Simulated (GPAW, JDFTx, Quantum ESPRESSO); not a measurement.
# ScF3: band gap by level of theory

```cif
data_structure
_symmetry_space_group_name_H-M 'Pm-3m'
_symmetry_Int_Tables_number 221
_cell_length_a 4.0125
_cell_length_b 4.0125
_cell_length_c 4.0125
_cell_angle_alpha 90.000
_cell_angle_beta 90.000
_cell_angle_gamma 90.000
_cell_volume 64.60
loop_
_atom_site_label
_atom_site_type_symbol
_atom_site_symmetry_multiplicity
_atom_site_Wyckoff_symbol
_atom_site_fract_x
_atom_site_fract_y
_atom_site_fract_z
_atom_site_occupancy
Sc1 Sc 1 a 0.00000 0.00000 0.00000 1
F1 F 3 d 0.00000 0.00000 0.50000 1
```

```csv
rung,level,program and potentials,cutoff (eV),k mesh,task,core time,chip,band gap (eV),notes
LDA,LDA,"JDFTx, PseudoDojo-SR-LDA-0.4.1-standard with smoothed tails",1143,7 × 7 × 7,band structure,-,-,6.24,from the band path
GGA,PBEsol,"JDFTx, PseudoDojo-SR-PBEsol-0.4.1-standard with smoothed tails",1143,7 × 7 × 7,band structure,-,-,6.31,from the band path
GGA + U (1 eV),PBEsol+U (Sc d U = 1 eV),"GPAW, PAW data sets generated for this functional",800,7 × 7 × 7,band structure,-,-,6.58,from the band path
GGA + U (8 eV),PBEsol+U (Sc d U = 8 eV),"GPAW, PAW data sets generated for this functional",800,7 × 7 × 7,band structure,-,-,7.66,from the band path
GGA,PBEsol,"GPAW, PAW data sets generated for this functional",800,7 × 7 × 7,band structure,-,-,6.27,from the band path
GGA + U (6 eV),PBEsol+U (Sc d U = 6 eV),"GPAW, PAW data sets generated for this functional",800,7 × 7 × 7,band structure,-,-,7.72,from the band path
GGA + U (3 eV),PBEsol+U (Sc d U = 3 eV),"GPAW, PAW data sets generated for this functional",800,7 × 7 × 7,band structure,-,-,7.23,from the band path
meta-GGA + U (3 eV),r2SCAN+U (Sc d U = 3 eV),"GPAW, GPAW PAW data sets (gpaw-data 1.2.1)",800,6 × 6 × 6,band structure,-,-,8.09,potentials made for PBE
LDA + U (6 eV),LDA+U (Sc d U = 6.0 eV),"Quantum ESPRESSO, GBRV 1.5 LDA",612,4 × 4 × 4,Hubbard U by linear response,7.8 min,Intel Xeon Skylake/Cascade Lake,7.33,mesh may miss the edge
LDA + U (4 eV),LDA+U (Sc d U = 4.0 eV),"Quantum ESPRESSO, GBRV 1.5 LDA",612,4 × 4 × 4,Hubbard U by linear response,7.9 min,Intel Xeon Skylake/Cascade Lake,7.15,mesh may miss the edge
LDA + U (8 eV),LDA+U (Sc d U = 8.0 eV),"Quantum ESPRESSO, GBRV 1.5 LDA",612,4 × 4 × 4,Hubbard U by linear response,8 min,Intel Xeon Skylake/Cascade Lake,7.24,mesh may miss the edge
LDA + U (2 eV),LDA+U (Sc d U = 2.0 eV),"Quantum ESPRESSO, GBRV 1.5 LDA",612,4 × 4 × 4,Hubbard U by linear response,8.3 min,Intel Xeon Skylake/Cascade Lake,6.66,mesh may miss the edge
```

Times are single runs on shared hosts, so they are rough; meshes, cutoffs and the tasks' sizes weigh on the time. All rows: no spin polarisation. Gaps are the least found on the k mesh or the band path, and a mesh can miss the band edges. The cell comes from a database and isn't always the measured one. Meshes differ between rows, which moves values too. All levels ran on this one cell, unrelaxed unless noted. Meshes are those of the run's cell of 4 atoms unless a note names another. Runs on faulty files, with rough fits or with known faults for this quantity aren't shown. PBE isn't shown for this crystal. No row holds spin-orbit coupling.

By rung: LDA 6.24; LDA + U (6 eV) 7.33; LDA + U (4 eV) 7.15; LDA + U (8 eV) 7.24; LDA + U (2 eV) 6.66; GGA 6.27 to 6.31; GGA + U (1 eV) 6.58; GGA + U (8 eV) 7.66; GGA + U (6 eV) 7.72; GGA + U (3 eV) 7.23; meta-GGA + U (3 eV) 8.09 (eV).

Quantum ESPRESSO was version 7.5.
